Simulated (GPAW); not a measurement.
The system is LiO.

```
CELL_PARAMETERS angstrom
2.53812 0.00000 0.00000
0.00000 2.53812 0.00000
0.00000 0.00000 2.53812
ATOMIC_POSITIONS crystal
O 0.00000 0.00000 0.00000
Li 0.50000 0.50000 0.50000
```

The cell comes from a database or a generator and needn't be the stable form of this composition.

| Property | Result |
| --- | --- |
| Program | GPAW 26.7.0 |
| Task | relaxation of cell and atoms |
| Functional | PBE |
| Dispersion | D3 |
| Potentials or basis | GPAW PAW data sets (gpaw-data 1.2.1) |
| Cutoff | 800 eV |
| Basis | pw |
| k mesh | 10 × 10 × 10 |
| Occupations | fermi-dirac, width 0.05 eV |
| Spin | no spin polarisation |

At the start: pressure -6.2 GPa; volume 8.18 Å³/atom.

Question: Where does the relaxation end?

Answer: Over 4 steps the energy falls by 12.2 meV/atom and the volume is 7.58 Å³/atom (-7.3 %); space group Pm-3m (No. 221, to 0.05 Å).

The path:
```
step  energy change (eV)  largest force (eV/Å)  pressure (GPa)  volume (Å³)
   1              0.0000                0.0000           -6.22        16.35
   2             -0.0041                0.0000           -5.75        16.24
   3             -0.0242                0.0000            0.68        15.04
   4             -0.0244                0.0000           -0.06        15.16
```

Final structure:
```
O Li
1.0
     2.47485    0.00000    0.00000
     0.00000    2.47485    0.00000
     0.00000    0.00000    2.47485
O Li
1 1
Direct
  0.00000 0.00000 0.00000
  0.50000 0.50000 0.50000
```

Caveat: the data sets keep Ga 3d, Li 1s and Be 1s frozen, and some such compounds lay over 1.5 % in volume off other programs; the real-space grid changes only in steps as the cell moves; an odd number of electrons without spin polarisation forces a metal; a magnetic or distorted state may lie lower; pairwise dispersion overbinds metals, which lowers pressure and volume.

Cost: the PBE+D3 cell relaxation behind this (2 atoms in its input) took 19 s of wall time on one thread of Intel Xeon 6975P-C (Granite Rapids). The host was shared with other jobs.
